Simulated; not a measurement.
Method: r²SCAN, scalar-relativistic; no spin polarisation; PAW, 500 eV, Γ-centred 6×6×10 mesh, 0.05 eV Gaussian smearing. The datasets are the program's generated set soft_2.

A compound XRh3B2 has these computed properties.

```json
{"Space group": "P6/mmm (No. 191)", "Conventional cell": "a = 5.476 Å, b = 5.476 Å, c = 3.151 Å, α = 90.00°, β = 90.00°, γ = 120.00°", "Volume": "13.64 Å³/atom", "Band gap": "zero (metallic)", "Density of states at the Fermi level": "0.51 states/(eV·atom)", "Bader charges": "X 1.50; B -0.14; Rh -0.41 e", "f electrons (orthogonalised atomic orbitals)": "X 0.29", "Formation energy from the elements (0 K, uncorrected)": "-0.73 eV/atom", "Bulk modulus (Birch–Murnaghan)": "208 GPa", "Pressure derivative B0′": "4.5"}
```

Sites: X on 1a, B on 2c, Rh on 3g.

Which element is X?
A. Pr
B. Ce
C. La
D. Cs

C. X is La, so the compound is LaRh3B2.

The chain of runs began from a cell as deposited in COD, expanded in volume.

Scalar-relativistic only: spin–orbit splittings of the heavy atoms' levels are missing.

Wall-clock times with 6 atoms in the input, where recorded: r2SCAN fixed-volume relaxation (5 runs), 17 to 20 s each; r2SCAN single point, 36 s. They ran on 4 threads of Arm Neoverse V1. This isn't a like-for-like benchmark. The hosts were shared, so the times are rough. The program was a development build.
